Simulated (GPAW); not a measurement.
# AlAs (F-43m) in GPAW: notebook, part 2 of 3

GPAW 26.7.0. The steps go on from the part before.

## (4) Band structure, revPBE, spin-orbit coupling, no magnetisation

File run.py:

```python
import numpy as np
from ase.dft.bandgap import bandgap
from ase.io import write
from ase.spacegroup import crystal
from ase.units import GPa
from gpaw import GPAW, PW
from gpaw.spinorbit import soc_eigenstates

# As 4c
# Al 4a
atoms = crystal(['As', 'Al'],
                basis=[[0.25, 0.25, 0.25],
                       [0.0, 0.0, 0.0]],
                spacegroup=216, setting=1,  # F-43m
                cellpar=[5.6608, 5.6608, 5.6608, 90.0, 90.0, 90.0],
                primitive_cell=True)

calc = GPAW(mode=PW(600),
            xc='revPBE',
            kpts={'size': (8, 8, 8), 'gamma': True},
            occupations={'name': 'fermi-dirac', 'width': 0.05},
            nbands=11,
            convergence={'density': 1e-05, 'energy': 1e-05},
            maxiter=150,
            txt='gpaw.txt')
atoms.calc = calc
energy = atoms.get_potential_energy()
forces = atoms.get_forces()
stress = atoms.get_stress()
calc.write('gs.gpw')
write('result.traj', atoms)
print(f'Energy: {energy:.6f} eV')
print('Forces (eV/A):')
print(forces.round(4))
print('Stress (GPa):', (stress / GPa).round(3))
print('Fermi level:', round(calc.get_fermi_level(), 4), 'eV')
print(f'Gap: {bandgap(calc)[0]:.4f} eV, direct: {bandgap(calc, direct=True)[0]:.4f} eV')

path = atoms.cell.bandpath('GXWKGLUWLK,UX', npoints=60, eps=1e-4)
bs_calc = calc.fixed_density(kpts=path, symmetry='off', nbands=21,
                             convergence={'bands': 'CBM+6.0', 'eigenstates': 1e-6}, txt='bands.txt')
bs = bs_calc.band_structure()
bs.write('bs.json')
print(f'Gap on the path: {bandgap(bs_calc)[0]:.4f} eV')

soc = soc_eigenstates(bs_calc, theta=90, phi=45)
np.savetxt('soc_bands.dat', soc.eigenvalues(), fmt='%.4f')
mesh = soc_eigenstates('gs.gpw', theta=90, phi=45)
np.savetxt('soc_mesh.dat', mesh.eigenvalues(), fmt='%.4f')
print('Fermi level with spin-orbit coupling:', round(mesh.fermi_level, 4), 'eV')
```

Potentials or basis: the program's PAW data sets (release 1.2.1) made for this functional, pw.

Run with:

```
> OMP_NUM_THREADS=1 python run.py
```

gpaw.txt:

```text
__  _  _
 | _ |_)|_||  |
 |__||  | ||/\| - 26.7.0

Input parameters:
  mode=PW(ecut=600.0),
  convergence={'density': 1e-05, 'energy': 1e-05},
  kpts=MonkhorstPack(size=(8, 8, 8), gamma=True),
  maxiter=150,
  nbands=11,
  occupations=Occupations(name='fermi-dirac', width=0.05),
  xc=XC(name='revPBE')

Diagonalizing LCAO Hamiltonian
Converting LCAO to pw mode

           As

       Al

Atoms  # Å, Bohr magnetons
|   | symbol |        x |        y |        z |    initial magnetic moments |
|---|--------|----------|----------|----------|-----------------------------|
| 0 |     As | 1.415200 | 1.415200 | 1.415200 | ( 0.0000,  0.0000,  0.0000) |
| 1 |     Al | 0.000000 | 0.000000 | 0.000000 | ( 0.0000,  0.0000,  0.0000) |

Unit cell  # Å
| periodic |        x |        y |        z |  lengths |    angles |
|----------|----------|----------|----------|----------|-----------|
|      yes | 0.000000 | 2.830400 | 2.830400 | 4.002790 | 60.000000 |
|      yes | 2.830400 | 0.000000 | 2.830400 | 4.002790 | 60.000000 |
|      yes | 2.830400 | 2.830400 | 0.000000 | 4.002790 | 60.000000 |

Number of symmetries: 24
Symmetry operations  # r_c * U_cc + t_c -> r_c
|    | kind |            matrix            |
|----|------|------------------------------|
|  0 |  E   |  1, 0, 0,  0, 1, 0,  0, 0, 1 |
|  1 |  σ   |  1, 0, 0,  0, 0, 1,  0, 1, 0 |
|  2 |  σ   |  1, 0,-1,  0, 1,-1,  0, 0,-1 |
|  3 |  C3  |  1, 0,-1,  0, 0,-1,  0, 1,-1 |
|  4 |  C3  |  1,-1, 0,  0,-1, 1,  0,-1, 0 |
|  5 |  σ   |  1,-1, 0,  0,-1, 0,  0,-1, 1 |
|  6 |  σ   |  0, 1, 0,  1, 0, 0,  0, 0, 1 |
|  7 |  C3  |  0, 1, 0,  0, 0, 1,  1, 0, 0 |
|  8 |  C2  |  0, 1,-1,  1, 0,-1,  0, 0,-1 |
|  9 |  S4  |  0, 1,-1,  0, 0,-1,  1, 0,-1 |
| 10 |  C3  |  0, 0, 1,  1, 0, 0,  0, 1, 0 |
| 11 |  σ   |  0, 0, 1,  0, 1, 0,  1, 0, 0 |
| 12 |  S4  |  0, 0,-1,  1, 0,-1,  0, 1,-1 |
| 13 |  C3  |  0, 0,-1,  0, 1,-1,  1, 0,-1 |
| 14 |  S4  |  0,-1, 1,  1,-1, 0,  0,-1, 0 |
| 15 |  C2  |  0,-1, 1,  0,-1, 0,  1,-1, 0 |
| 16 |  C3  |  0,-1, 0,  1,-1, 0,  0,-1, 1 |
| 17 |  S4  |  0,-1, 0,  0,-1, 1,  1,-1, 0 |
| 18 |  S4  | -1, 1, 0, -1, 0, 1, -1, 0, 0 |
| 19 |  C3  | -1, 1, 0, -1, 0, 0, -1, 0, 1 |
| 20 |  C3  | -1, 0, 1, -1, 1, 0, -1, 0, 0 |
| 21 |  S4  | -1, 0, 1, -1, 0, 0, -1, 1, 0 |
| 22 |  σ   | -1, 0, 0, -1, 1, 0, -1, 0, 1 |
| 23 |  C2  | -1, 0, 0, -1, 0, 1, -1, 1, 0 |

BZ-sampling:
  Number of BZ points: 512
  Number of IBZ points: 29

  Monkhorst-Pack size: [8, 8, 8]
  Monkhorst-Pack shift: [0.0625, 0.0625, 0.0625]

K-points  # in reciprocal-cell coordinates
|     |                                coordinates |     weight |
|-----|--------------------------------------------|------------|
|   0 | (  0.00000000,   0.00000000,   0.00000000) | 0.00195312 |
[... 80 lines left out ...]
    |    d |        |       0.000 |    1.085 |

    Using partial waves for Al as LCAO basis

Reference energy: -68113.218379  # eV

eigensolver:
  PPCG
  Converge bands: occupied
  niter=2

density mixing:
  MSR1-Mixer
  Pratt-step length: 0.05
  Maximum mixing coefficient: 0.75
  Old densities: 10
  SVD Regularization: 0.005
  Good broyden scale: 1.0
  Trust region scale: 1.0
  Backstep threshold: 4.0
  History deletion threshold: 6.0
  Fourier metric: weight=20.0, sigma=0.015

occupation numbers:
  Fermi-Dirac:
    width: 0.0500  # eV

poisson solver:
  ecut: 4800.0  # eV

xc functional:
  name: revPBE with 2 nearest neighbor stencil

convergence criteria:
- Maximum integral of absolute [dens]ity change: 1e-05 electrons / valence electron
- Maximum [total energy] change in last 3 cyles: 1e-05 eV / valence electron
- Maximum integral of absolute [eigenst]ate change: 4e-08 eV^2 / valence electron
maximum number of iterations: 150

SCF iterations
|iter     | |      energy | eigst |  dens |
|---------|-|-------------|-------|-------|
|iter:   1| |   -8.922380 | -0.45 |       |
|iter:   2| |   -8.901644 | -2.65 | -0.83 |
|iter:   3| |   -8.821804 | -2.04 | -0.86 |
|iter:   4| |   -8.824552 | -3.42 | -1.46 |
|iter:   5| |   -8.824912 | -4.48 | -2.01 |
|iter:   6| |   -8.824932 | -6.01 | -2.82 |
|iter:   7| |   -8.824932c| -7.53c| -3.72 |
|iter:   8| |   -8.824933c| -8.48c| -4.20 |
|iter:   9| |   -8.824933c| -9.13c| -5.30c|

Converged in 9 steps
Energy contributions relative to reference atoms: (reference = -68113.218379)

Energy contributions:
  Kinetic:          19.764043
  Coulomb:         -17.486588
  Zero:             -0.019194
  External:          0.000000
  Xc:              -11.083194
  Entropy:          -0.000000
  Spinorbit:         0.000000
  ----------------------------
  Free energy:      -8.824933
  Extrapolated:     -8.824933

dipole moment: (-12.987964, -12.987964, -12.987964)  # |e|*Ang

Fermi level: 5.127
Eigenvalues  # (at kpt = [0.000, 0.000, 0.000])
| band index |      eig [eV] | occ [0-2] |
|------------|---------------|-----------|
|          0 |        -7.459 |     2.000 |
|          1 |         4.378 |     2.000 |
|          2 |         4.378 |     2.000 |
|          3 |         4.378 |     2.000 |
|          4 |         6.538 |     0.000 |
|          5 |         8.690 |     0.000 |
|          6 |         8.690 |     0.000 |
|          7 |         8.690 |     0.000 |
|          8 |        13.402 |     0.000 |
|          9 |        13.402 |     0.000 |
|         10 |        13.447 |     0.000 |

Gap: 1.484 eV
Transition (v -> c):
  (s=0, k=0, n=3, [0.00, 0.00, 0.00]) -> (s=0, k=24, n=4, [0.50, 0.50, 0.00])
Direct/indirect transitions are different
Direct gap: 2.160 eV
Transition at: (s=0, k=0, n=3, [0.00, 0.00, 0.00])

Forces  # eV/Ang
|        x |       y |        z |
|----------|---------|----------|
| -0.00000 | 0.00000 | -0.00000 |  # As   0
|  0.00000 | 0.00000 | -0.00000 |  # Al   1

Stress tensor  # eV/Ang^3
|         x |         y |         z |
|-----------|-----------|-----------|
| -0.025735 |  0.000000 | -0.000000 |
|  0.000000 | -0.025735 |  0.000000 |
| -0.000000 |  0.000000 | -0.025735 |

# Writing to gs.gpw (mode='')
```

bands.txt:

```text
Diagonalizing LCAO Hamiltonian
Converting LCAO to pw mode
convergence criteria:
- Maximum integral of absolute [eigenst]ate change: 1e-06 eV^2 / valence electron
maximum number of iterations: 150

SCF iterations
|iter     | |      energy | eigst |  dens |
|---------|-|-------------|-------|-------|
|iter:   1| |             | +0.53 |       |
[... 64 lines left out ...]
         [0.41071429, 0.41071429, 0.67857143],
         [0.39285714, 0.39285714, 0.71428571],
         [0.375     , 0.375     , 0.75      ],
         [0.625     , 0.25      , 0.625     ],
         [0.59375   , 0.1875    , 0.59375   ],
         [0.5625    , 0.125     , 0.5625    ],
         [0.53125   , 0.0625    , 0.53125   ],
         [0.5       , 0.        , 0.5       ]])),
  maxiter=150,
  nbands=21,
  occupations=Occupations(name='fermi-dirac', width=0.05),
  symmetry=Symmetry(point_group=False, time_reversal=False),
  xc=XC(name='revPBE')
```

What came out:

```
Free energy             : -8.8249 eV
Pressure                : 4.1 GPa
Band gap on the k mesh  : 1.38 eV, indirect (least direct gap 2.06 eV)
Band gap along the path : 1.38 eV, indirect (least direct gap 2.06 eV)
```

Levels at the corners of the path, in eV from the valence-band top:
```tsv
point	band 6	band 7	band 8	band 9	band 10	band 11
Γ	0.00	0.00	0.00	2.06	2.06	4.19
X	-2.34	-2.21	-2.21	1.38	1.38	2.25
W	-3.21	-2.91	-2.91	4.27	4.27	5.54
K	-3.46	-1.90	-1.90	2.18	2.19	4.89
Γ	0.00	0.00	0.00	2.06	2.06	4.19
L	-1.02	-0.84	-0.84	2.12	2.12	4.59
U	-3.46	-1.90	-1.90	2.18	2.19	4.89
W	-3.21	-2.91	-2.91	4.27	4.27	5.54
L	-1.02	-0.84	-0.84	2.12	2.12	4.59
K	-3.46	-1.90	-1.90	2.18	2.19	4.89
U	-3.46	-1.90	-1.90	2.18	2.19	4.89
X	-2.34	-2.21	-2.21	1.38	1.38	2.25
```

Caveat: spin-orbit coupling was added after a scalar SCF, so levels and gaps hold it while energy, forces, pressure and moments don't; this program's spin-orbit splittings come out too wide for heavy elements.

[end of part 2 of 3]
